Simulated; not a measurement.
GaSb: moving Ga off its site

GaSb, F-43m, a = 6.132 Å. The program: r2SCAN, PAW, 500 eV, Γ-centred 6×6×6 mesh on 8 atoms, Gaussian smearing 0.05 eV; no spin polarisation.

```xyz
8
Lattice="6.1323 0.0000 0.0000 0.0000 -6.1323 0.0000 0.0000 0.0000 -6.1323" Properties=species:S:1:pos:R:3 pbc="T T T"
Ga    0.0000    0.0000    0.0000
Ga    3.0661   -3.0661    0.0000
Ga    3.0661    0.0000   -3.0661
Ga    0.0000   -3.0661   -3.0661
Sb    4.5992   -4.5992   -4.5992
Sb    1.5331   -1.5331   -4.5992
Sb    1.5331   -4.5992   -1.5331
Sb    4.5992   -1.5331   -1.5331
```

Atom 1 (Ga) moves by x along the unit vector (-0.707, 0.707, 0.000), with its periodic images; all else is held. y is the free energy of the cell over the start, F the force along the path summed over the moved atoms.

```tsv
x (Å)	y (meV)	F (eV/Å)
-0.100	?	?
-0.060	14.55	0.49
-0.020	1.61	0.16
0.000	0.00	0.00
0.040	6.46	-0.32
0.080	25.88	-0.65
```

Task: Fit y = c2 x² + c3 x³ + c4 x⁴ to the energies of the other rows, give the force constant, and predict energy and force of the missing row.

Result: Least squares on the rows shown. y = 4034.9 x² − 16.238 x³ + 1583.0 x⁴. The force constant is 2 c2 = 8.07 eV/Å² (for all images moving together, not for a lone atom). The force −dy/dx at the missing row is 0.81 eV/Å (computed 0.81). At x = -0.100 the fit asked for gives 40.52 meV. The run gave 40.50 meV, so the fit is 0.02 meV too high, a small miss on the scale of the series. The form still works here, 29 % of the fitted range beyond its end.

Cost: 6 runs of about 7.8 core-minutes in all, on Intel Xeon 6975P-C (Granite Rapids) (shared hosts).